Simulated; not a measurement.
# HfS3 (P2_1/m): settings compared

The runs below take HfS3 through band structure, with PBEsol, LDA.

Program: an electronic-structure code. These are calculated values, not measurements. Logs are shortened: lines on timing, memory, paths and dates and some standing lists are left out, and cuts for length are marked.

**What was measured.**

“Insulator-to-superconductor transition in quasi-one-dimensional HfS3 under pressure”, 2021, arxiv:2111.02060 reports, for a bulk crystal of HfS3: band gap 2.45 eV (optical).

How close the calculation comes is told below.

**1. The structure**

Symmetry: P2_1/m, No. 11, monoclinic system. Conventional cell: a = 5.134 Å, b = 3.599 Å, c = 9.169 Å, α = 90.00°, β = 97.56°, γ = 90.00°. Hf (site symmetry m) is surrounded by 8 S at 2.58 to 2.72 Å. Around S (site symmetry m) lie 1 S at 2.07 Å. Around S (site symmetry m) lie 4 Hf at 2.58 to 2.72 Å. S (site symmetry m) has 1 S at 2.07 Å as nearest neighbours.

The cell is a database's computed one.

**2. Band structure, PBEsol**

The input, input.yaml:

```yaml
crystal:
  lattice:
    - [5.1340115123, 0.0, 0.0]
    - [0.0, 3.59888445, 0.0]
    - [-1.205881944, 0.0, 9.0894540011]
  atoms:
    - { symbol: Hf, position: [0.71441515, 0.25, 0.34864046] }
    - { symbol: Hf, position: [0.28558485, 0.75, 0.65135954] }
    - { symbol: S, position: [0.47284278, 0.75, 0.17804855] }
    - { symbol: S, position: [0.52715722, 0.25, 0.82195145] }
    - { symbol: S, position: [0.76229764, 0.75, 0.55190101] }
    - { symbol: S, position: [0.23770236, 0.25, 0.44809899] }
    - { symbol: S, position: [0.12427096, 0.25, 0.82181522] }
    - { symbol: S, position: [0.87572904, 0.75, 0.17818478] }
kpoints:
  mp_grid: { grid: [5, 7, 3] }
  band_path:
    path:
      - [0.0, 0.0, 0.0]
      - [0.0, 0.0, 0.5]
      - [-0.4713328177, 0.0, 0.6107071406]
      - [-0.5, 0.0, 0.5]
      - [-0.5, 0.5, 0.5]
      - [-0.5286671823, 0.5, 0.3892928594]
      - [-0.5, 0.5, 0.0]
      - [-0.5, 0.0, 0.0]
    npoints: 8
scf:
  occupations: { method: fermi_dirac, width: 0.05 }
hamiltonian:
  xc: pbesol
  pseudopotentials: { kind: all_electron, lapw: { basis_error: 0.002 } }
output:
  forces: true
  stress: true
  eigenvalues: true
```

Potentials or basis: all-electron LAPW, scalar-relativistic.

Launch:

```
> dft run input.yaml --threads 4 --pin off --max-ram 12288MiB --backend cpu --events-out ev --progress --plain --runs-dir out
```

Log:

```text
Warning: RAYON_NUM_THREADS=4 ignored (pool sized by the plan → 4); use --threads N
LAPW: plane waves up to 8.221 Å⁻¹, error target 2.0e-3 eV per atom; small_component_spin mean_spin; S in spheres of 1.034 Å, 14 of its electrons in bands, Dirac shells []; Hf in spheres of 1.411 Å, 42 of its electrons in bands, Dirac shells [] (how accurate: hamiltonian.pseudopotentials.lapw.basis_error, Limitations)
Engine: dft, x86_64-unknown-linux-gnu
Pseudopotentials: kind: all_electron
Pseudopotential: Hf, LAPW, valence charge 42, lapw/all_electron/scalar/gaussian/Hf, Koelling and Harmon's equation, gaussian nucleus
Pseudopotential: S, LAPW, valence charge 14, lapw/all_electron/scalar/gaussian/S, Koelling and Harmon's equation, gaussian nucleus
Functional definition: PBEsol
  exchange = pbesol_x
  correlation = pbesol_c
Crystal: 8 atoms, lattice volume = 167.943 Å³
Basis set: ecut = 257.4846575970543 eV, 1585 PW (Γ), exchange–correlation at level 2
Bands: 101, of which v1, the nominal top of the filled ones, is band 84 counted from 1 (83 counted from 0)
Symmetry: 4 space group operations
Space group: P21/m (ITA 11), of the structure as read, at distance tolerance 5.5e-5 Å
k-points: 32 of 105
Non-local potential: Hf, projectors of the file, none
Non-local potential: S, projectors of the file, none
Initial density: superposition of atomic densities (chi_scale 0.1, normalization cell, long waves 92 % of neutral atoms (reshape's long-wave potential 1.92 eV rms, cloud 2.80 Å wide))
Initial wavefunctions: plane waves of lowest kinetic energy (no species holds an atomic orbital)
Functional: x = pbesol(κ = 0.804, μ = 0.12345679012345678), c = pbesol(β = 0.046)
iter 1 solved again at ethr=2.24e-3 eV; its pass at ethr=1.00e-1 eV (dr2=3.76e0 eV) is discarded
SCF iter   1: F=—  HF=-885338.302165 eV  |F-HF|=—  |Δ(HF+E_count)|=         —  Δρ=3.98e-2  dr2=3.77e0  ethr=2.24e-3  ⟨swp⟩=2.0  Hψ=21363  notcnv=0
preconditioner: auto → Resta (q_TF=auto, 2.728 Å⁻¹)  ε∞=4.7  [insulator: Δε(μ)=1.463 eV  Ē_g=12.665 eV  σ=0.050 eV  W_gap=1.00  n_scr=62 (ndim 8)  ℏωp=24.3 eV  f_vac=0.139  D(μ)=0.00/eV (n_scr^D=0)  ε∞_Penn≈4.7]
SCF iter   2: F=—  HF=-885337.168745 eV  |F-HF|=—  |Δ(HF+E_count)|=    1.13e0  Δρ=1.85e-2  dr2=8.90e-1  ethr=2.24e-3  ⟨swp⟩=2.7  Hψ=9467  notcnv=0  defer=1
SCF iter   3: F=—  HF=-885337.022247 eV  |F-HF|=—  |Δ(HF+E_count)|=   1.46e-1  Δρ=1.01e-2  dr2=2.17e-1  ethr=5.30e-4  ⟨swp⟩=3.0  Hψ=9718  notcnv=0
SCF iter   4: F=—  HF=-885336.948437 eV  |F-HF|=—  |Δ(HF+E_count)|=         —  Δρ=3.81e-3  dr2=3.00e-2  ethr=1.29e-4  ⟨swp⟩=2.0  Hψ=9632  notcnv=0
the basis was enlarged: its passes take 531.4 KiB over the memory plan, 4 of 4 planned eigensolver slots
SCF iter   5: F=—  HF=-885336.940657 eV  |F-HF|=—  |Δ(HF+E_count)|=   7.78e-3  Δρ=1.44e-3  dr2=4.15e-3  ethr=1.79e-5  ⟨swp⟩=2.0  Hψ=9089  notcnv=0
SCF iter   6: F=—  HF=-885336.942337 eV  |F-HF|=—  |Δ(HF+E_count)|=   1.68e-3  Δρ=5.30e-4  dr2=5.73e-4  ethr=2.47e-6  ⟨swp⟩=2.1  Hψ=9093  notcnv=0
SCF iter   7: F=—  HF=-885336.942784 eV  |F-HF|=—  |Δ(HF+E_count)|=   4.46e-4  Δρ=1.70e-4  dr2=6.47e-5  ethr=3.41e-7  ⟨swp⟩=3.0  Hψ=9389  notcnv=0
iter 8 solved again at ethr=3.13e-9 eV; its pass at ethr=3.85e-8 eV (dr2=5.26e-6 eV) is discarded
SCF iter   8: F=—  HF=-885336.942869 eV  |F-HF|=—  |Δ(HF+E_count)|=   8.51e-5  Δρ=4.93e-5  dr2=5.26e-6  ethr=3.13e-9  ⟨swp⟩=2.0  Hψ=16250  notcnv=0
SCF iter   9: F=—  HF=-885336.942879 eV  |F-HF|=—  |Δ(HF+E_count)|=   9.72e-6  Δρ=1.60e-5  dr2=6.75e-7  ethr=3.13e-9  ⟨swp⟩=3.0  Hψ=9682  notcnv=0
SCF iter  10: F=—  HF=-885336.942880 eV  |F-HF|=—  |Δ(HF+E_count)|=   1.18e-6  Δρ=7.04e-6  dr2=1.42e-7  ethr=4.02e-10  ⟨swp⟩=3.0  Hψ=9622  notcnv=0
SCF iter  11: F=-885336.942880 eV  HF=-885336.942880 eV  |F-HF|=1.19e-8  |Δ(HF+E_count)|=   1.90e-7  Δρ=2.60e-6  dr2=1.99e-8  ethr=8.43e-11  ⟨swp⟩=3.0  Hψ=9667  notcnv=0
SCF 1 converged in 11 iterations: F = -885336.942880 eV  dr2 = 1.99e-8
NSCF: frozen V_eff on 57 k-points
SCF converged after 11 iterations
Free energy (F): -885336.942880 eV
Harris-Foulkes:  -885336.942880 eV  (|F-HF|=1.19e-8)
Internal energy: -885336.942876 eV  (E = F + TS)
E sigma→0 (E₀):  -885336.942878 eV
Entropy (-TS):   -0.000004 eV (-0.000 meV/atom)
Fermi energy:    9.909088 eV
--- Per-component energies (eV) ---
  E_band       = -15936.227746
  E_kinetic    = 977951.464949
  E_xc         = -20664.994996
  E_electrostatic = -1842623.412830  (all electrons and nuclei)
  E_smearing   = -0.000004  (= −TS)
  E_closure    = 0.000000  (closes the sum)
  E_atoms      = -885285.056622  (free atoms, spherical and without spin; not in F)
  Σ components = -885336.942880   (vs F -885336.942880, Δ=0.00e0)
  Basis errors (estimates in eV, not in F): energy 9.6e-4 per atom: plane waves 8.9e-4 (5.2e-4 summed), levels above the bands 9.8e-67, relativity 3.9e-8, radial functions 7.8e-5, core shells 4.2e-8; eigenvalues (radial functions only) 4.6e-6; not estimated: angular momenta, meshes, grids; target (lapw.basis_error) 2.0e-3; muffin-tin radii S 1.034 Å, Hf 1.411 Å
--- Forces (eV/Å), atoms counted from 1 ---
  atom   1  Hf     0.00258988     0.00000000     0.06204425
  atom   2  Hf    -0.00258988    -0.00000000    -0.06204425
  atom   3  S     -0.32217021    -0.00000000     0.08595063
  atom   4  S      0.32217021     0.00000000    -0.08595063
  atom   5  S     -0.00486769    -0.00000000     0.07662533
  atom   6  S      0.00486769     0.00000000    -0.07662533
  atom   7  S     -0.32456858    -0.00000000    -0.09957993
  atom   8  S      0.32456858     0.00000000     0.09957993
  max |Σ_I F_I| component: 0.00e0 eV/Å
--- Stress (GPa, compression-positive) ---
       -1.267291       0.000000       0.020510
        0.000000      -1.898319      -0.000000
        0.020510      -0.000000      -1.308177
  P = ⅓ Tr σ = -1.4913 GPa (-14.913 kbar)
--- Band table (eV; the first three rows and the last of 32) ---
  k-point 0: bands = ["-363.4704", "-363.4704", "-363.4590", "-363.4590", "-363.4215", "-363.4215", "-195.6060", "-195.6060", "-195.5925", "-195.5925", "-194.7252", "-194.7252", "-191.5716", "-191.5716", "-191.5489", "-191.5489", "-191.5285", "-191.5285", "-191.5207", "-191.5207", "-191.5169", "-191.5169", "-140.8042", "-140.8042", "-140.7897", "-140.7897", "-140.6010", "-140.6010", "-140.5874", "-140.5874", "-140.5859", "-140.5859", "-140.5719", "-140.5719", "-139.7828", "-139.7828", "-139.7769", "-139.7769", "-139.7658", "-139.7658", "-52.2620", "-52.2612", "-21.0396", "-21.0119", "-20.9203", "-20.9129", "-20.8530", "-20.8336", "-5.8216", "-5.5653", "-3.3238", "-2.3980", "-2.2682", "-2.2663", "-2.2573", "-2.2404", "-2.2359", "-2.2328", "-2.2304", "-2.2303", "-2.2225", "-2.2186", "-2.2168", "-2.1994", "-2.1979", "-1.8126", "-0.6715", "-0.6553", "3.5133", "3.8056", "4.4304", "4.8023", "4.9205", "5.8349", "5.9717", "6.9501", "7.3383", "8.2818", "8.7361", "8.9056", "8.9438", "9.0802", "9.2489", "9.3696", "10.4436", "11.1080", "13.0968", "13.1751", "13.3606", "13.6635", "13.8518", "14.0255", "14.0427", "14.1933", "14.7292", "15.0607", "15.1099", "15.1666", "15.7258", "16.5219", "17.2538"]
  k-point 1: bands = ["-363.4704", "-363.4704", "-363.4590", "-363.4590", "-363.4215", "-363.4215", "-195.6060", "-195.6060", "-195.5925", "-195.5925", "-194.7252", "-194.7252", "-191.5716", "-191.5716", "-191.5489", "-191.5489", "-191.5285", "-191.5285", "-191.5207", "-191.5207", "-191.5169", "-191.5169", "-140.8042", "-140.8042", "-140.7897", "-140.7897", "-140.6010", "-140.6010", "-140.5874", "-140.5873", "-140.5859", "-140.5859", "-140.5719", "-140.5719", "-139.7828", "-139.7828", "-139.7769", "-139.7769", "-139.7658", "-139.7658", "-52.2620", "-52.2612", "-21.0395", "-21.0119", "-20.9203", "-20.9130", "-20.8530", "-20.8336", "-5.7633", "-5.6342", "-3.3078", "-2.3984", "-2.2682", "-2.2663", "-2.2582", "-2.2370", "-2.2359", "-2.2327", "-2.2304", "-2.2302", "-2.2225", "-2.2186", "-2.2162", "-2.1994", "-2.1979", "-1.8131", "-0.6742", "-0.6527", "3.5860", "3.8046", "3.9701", "4.8057", "5.4394", "5.8522", "5.9448", "7.0677", "7.3679", "7.9668", "8.6555", "8.9500", "8.9893", "9.0728", "9.2147", "9.3481", "10.3855", "11.1678", "13.0799", "13.1863", "13.4154", "13.5657", "13.8988", "13.9181", "14.0230", "14.3665", "15.0044", "15.0314", "15.0927", "15.2163", "15.5886", "16.5660", "17.2190"]
  k-point 2: bands = ["-363.4704", "-363.4704", "-363.4590", "-363.4590", "-363.4215", "-363.4215", "-195.6060", "-195.6060", "-195.5925", "-195.5925", "-194.7252", "-194.7252", "-191.5716", "-191.5716", "-191.5489", "-191.5489", "-191.5285", "-191.5285", "-191.5207", "-191.5207", "-191.5169", "-191.5169", "-140.8042", "-140.8042", "-140.7897", "-140.7897", "-140.6010", "-140.6010", "-140.5873", "-140.5873", "-140.5859", "-140.5859", "-140.5719", "-140.5719", "-139.7828", "-139.7828", "-139.7769", "-139.7769", "-139.7658", "-139.7658", "-52.2612", "-52.2605", "-21.0322", "-21.0088", "-20.9502", "-20.9453", "-20.8490", "-20.8315", "-5.7211", "-5.5049", "-3.2563", "-2.3965", "-2.2662", "-2.2650", "-2.2572", "-2.2432", "-2.2385", "-2.2365", "-2.2320", "-2.2311", "-2.2190", "-2.2171", "-2.2158", "-2.2006", "-2.2003", "-1.8089", "-0.6235", "-0.6091", "3.6437", "3.7748", "4.5859", "4.9120", "4.9542", "5.6193", "5.8426", "6.7457", "6.8706", "8.2365", "8.4207", "8.4349", "8.6595", "8.7257", "8.9165", "9.0937", "11.1709", "11.6774", "13.1214", "13.3478", "13.4976", "13.5901", "13.6377", "13.6479", "14.1754", "14.4483", "15.1467", "15.3757", "15.4159", "15.6454", "16.4743", "17.2490", "17.3693"]
  k-point 31: bands = ["-363.4704", "-363.4704", "-363.4590", "-363.4590", "-363.4215", "-363.4215", "-195.6060", "-195.6060", "-195.5925", "-195.5925", "-194.7252", "-194.7252", "-191.5716", "-191.5716", "-191.5489", "-191.5489", "-191.5285", "-191.5285", "-191.5207", "-191.5207", "-191.5169", "-191.5169", "-140.8042", "-140.8042", "-140.7897", "-140.7897", "-140.6010", "-140.6010", "-140.5873", "-140.5873", "-140.5859", "-140.5859", "-140.5719", "-140.5719", "-139.7828", "-139.7828", "-139.7769", "-139.7769", "-139.7658", "-139.7658", "-52.2579", "-52.2578", "-21.0761", "-21.0753", "-20.9960", "-20.9937", "-20.8316", "-20.8302", "-5.1783", "-5.1502", "-2.5007", "-2.4439", "-2.2715", "-2.2708", "-2.2622", "-2.2620", "-2.2478", "-2.2472", "-2.2293", "-2.2292", "-2.2179", "-2.2158", "-2.2056", "-2.2055", "-2.0715", "-1.9911", "-1.1460", "-1.1260", "3.8758", "4.0421", "5.2461", "5.3234", "5.8960", "5.9987", "6.0224", "6.1381", "6.2722", "6.3858", "7.4333", "7.5454", "7.7348", "7.9509", "8.3468", "8.3933", "11.4013", "11.4955", "12.6572", "12.9851", "13.1806", "13.3322", "13.6665", "14.0115", "14.4593", "14.5309", "15.3716", "15.5959", "15.9751", "16.4066", "17.0577", "17.3347", "17.9068"]
```

Run time: 67 s. Hardware: 4 threads of AMD EPYC 7R43 (Zen 3), shared host; peak memory 1 GiB.

Results:

* Free energy: -885336.9429 eV
* Pressure: -1.5 GPa
* Largest force: 0.340 eV/Å
* Band gap on the k mesh: 1.00 eV, indirect (least direct gap 1.04 eV)
* Band gap along the path: 1.00 eV, indirect (least direct gap 1.03 eV)

Forces on the atoms (eV/Å):
```
Hf   0.003  0.000  0.062
Hf  -0.003  0.000 -0.062
S   -0.322  0.000  0.086
S    0.322  0.000 -0.086
S   -0.005  0.000  0.077
S    0.005  0.000 -0.077
S   -0.325  0.000 -0.100
S    0.325  0.000  0.100
```

Stress tensor (GPa, compression positive):
```
-1.27  0.00  0.02
 0.00 -1.90  0.00
 0.02  0.00 -1.31
```

Levels at the corners of the path, in eV from the valence-band top:
```tsv
point	band 82	band 83	band 84	band 85	band 86	band 87
Γ	-0.29	-0.12	0.00	1.07	1.74	3.73
Y	-0.30	-0.17	-0.03	1.00	1.81	3.70
H	-0.48	-0.24	-0.21	1.45	1.58	1.80
C	-0.56	-0.25	-0.22	1.42	1.60	1.80
E	-1.56	-1.09	-1.09	1.79	1.79	3.59
M1	-1.56	-1.08	-1.08	1.82	1.82	3.54
A	-1.63	-0.99	-0.99	1.78	1.78	3.51
X	-0.23	-0.20	-0.16	1.42	1.60	1.78
```

Caveat: spin-orbit coupling is left out, which moves the levels of the heavy elements; this functional lacks dispersion, which binds the layers, so the pressure and a relaxed spacing across them are unreliable.

(Part 1 of 2 ends here.)
